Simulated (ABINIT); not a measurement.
Crystal: SnS2 (Berndtite-2T).

```xyz
3
Lattice="3.6390 0.0000 0.0000 -1.8195 3.1515 0.0000 0.0000 0.0000 5.8680" Properties=species:S:1:pos:R:3 pbc="T T T"
Sn    0.0000    0.0000    0.0000
S     1.8195    1.0505    4.4010
S     0.0000    2.1010    1.4670
```

Base run:

```yaml
Program: ABINIT 10.8.3 (patched build)
Functional: revPBE
Potentials_or_basis: JTH PAW PBE v2.0 sp
Cutoff: 544 eV
k_mesh: 8 × 8 × 5
Occupations: fermi-dirac, width 0.05 eV
Spin: no spin polarisation
```

Its results: band gap on the k mesh 1.46 eV, indirect (least direct gap 2.00 eV); largest force 0.345 eV/Å.

Task: After a change of settings the same cell gave: band gap on the k mesh 1.53 eV, indirect (least direct gap 2.00 eV); largest force 0.264 eV/Å. Which change was it?
A. functional from revPBE to LDA-Teter; potentials or basis from JTH PAW PBE v2.0 sp to JTH PAW LDA v2.0 sp
B. potentials or basis from JTH PAW PBE v2.0 sp to JTH PAW PBE v2.0; valence electrons from 16 to 26
C. functional from revPBE to LDA-Teter; potentials or basis from JTH PAW PBE v2.0 sp to JTH PAW LDA v2.0; valence electrons from 16 to 26
D. functional from revPBE to LDA-VWN; potentials or basis from JTH PAW PBE v2.0 sp to JTH PAW LDA v2.0 sp

Result: B.

Caveats: the PAW data sets were made with another functional, which shifts forces and pressure a little; spin-orbit coupling is left out, which moves the levels of the heavy elements; an odd mesh through Γ misses points on the zone boundary, where band edges often lie; this set keeps more shells in the core, which shifts pressures and gaps (some runs).

Cost: 12 timed runs behind this (inputs of 3 atoms) needed 47 s to 2 min of wall time each (median 64 s), on one thread of AMD EPYC 9R14 (Zen 4) or Arm Neoverse V1. Of these: PBE band structure, 47 s; LDA-VWN band structure (2 runs), 47 to 63 s each; LDA-Teter band structure (2 runs), 54 to 64 s each; revPBE band structure (2 runs), 58 s to 1.8 min each. Launch command: `abinit run.abi > log 2>&1`. This isn't a like-for-like benchmark. The hosts were shared with other jobs, which can slow a run.
